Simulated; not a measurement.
**Electric field gradients in Li7NbO6**

The cell is a computed structure from the Materials Project (it need not be an observed phase).

```cif
data_Li7NbO6
_symmetry_space_group_name_H-M 'R3:H'
_symmetry_Int_Tables_number 146
_cell_length_a 5.6103
_cell_length_b 5.6103
_cell_length_c 14.7742
_cell_angle_alpha 90.000
_cell_angle_beta 90.000
_cell_angle_gamma 120.000
loop_
_atom_site_label
_atom_site_type_symbol
_atom_site_symmetry_multiplicity
_atom_site_Wyckoff_symbol
_atom_site_fract_x
_atom_site_fract_y
_atom_site_fract_z
Li1 Li 9 b 0.6762 0.7220 0.4476
Li2 Li 9 b 0.9372 0.6206 0.5521
Li4 Li 3 a 0.0000 0.0000 0.6546
Nb Nb 3 a 0.0000 0.0000 0.0002
O9 O 9 b 0.6460 0.7005 0.5848
O10 O 9 b 0.9615 0.6189 0.4142
```

One atom of each set is listed; the run and its k-mesh use a cell of 14 atoms with edges of 5.89, 5.89, 5.89 Å.

Method: Kohn–Sham DFT, r2SCAN, plane waves and PAW (field gradients read without the response of the frozen cores, which leaves them typically 4 to 6 % off), scalar-relativistic, 500 eV cutoff, Γ-centred 5×5×5 k-points, Fermi–Dirac smearing 0.02 eV.

V_zz is the principal component of the electric field gradient with the largest magnitude, η = (V_xx − V_yy)/V_zz and C_Q = eQV_zz/h. ν_Q = 3|C_Q|/[2I(2I − 1)].

⁷Li: I = 3/2, Q = -40.10 mb; ⁹³Nb: I = 9/2, Q = -320.0 mb; O-17: I = 5/2, Q = -25.58 mb. Q values from Pyykkö, Mol. Phys. 116, 1328 (2018).

Q: Give the quadrupolar parameters of the distinct sites.

A: 

```tsv
site	atoms	first shell	C_Q (MHz)	η	ν_Q (MHz)
Li1	3	4 O at 1.90–2.03 Å; also 1 O at 2.95 Å	0.147	0.91	0.074
Li2	3	4 O at 1.96–2.04 Å; also 1 O at 2.94 Å	0.178	0.15	0.089
Li4	1	6 O at 2.12–2.40 Å; also 6 Li at 2.49–2.58 Å	-0.098	0.00	0.049
Nb	1	6 O at 2.02–2.06 Å	16.1	0.00	0.670
O9	3	5 Li at 1.96–2.12 Å, 1 Nb at 2.06 Å	0.946	0.57	0.142
O10	3	5 Li at 1.90–2.40 Å, 1 Nb at 2.02 Å	0.549	0.99	0.082
```

An axis of threefold or higher order runs through Li4 and Nb, so V_zz lies along it and η is zero.

At this cell the r2SCAN pressure is -6 GPa, so with r2SCAN the cell would shrink if it were relaxed. The entry's cell may itself be off. The largest force is 0.5 eV/Å, so the atoms aren't at the calculated equilibrium and relaxing them would move these values. Without spin–orbit coupling (the program notes it for Nb) the gradients can shift by some per cent, and by up to a factor of two, as the program warns. Where η is near 1 the sign of V_zz means little.

The run behind this (14 atoms in its input) needed 38 s (wall time) on one thread of Intel Xeon Platinum 8259CL (Skylake/Cascade Lake), with a peak memory of 0.81 GiB. The command was `dft run input.yaml --threads 1 --pin off --max-ram 3072MiB --backend cpu --events-out ev --progress --plain --runs-dir out`. The host was shared, and the program was a development build.
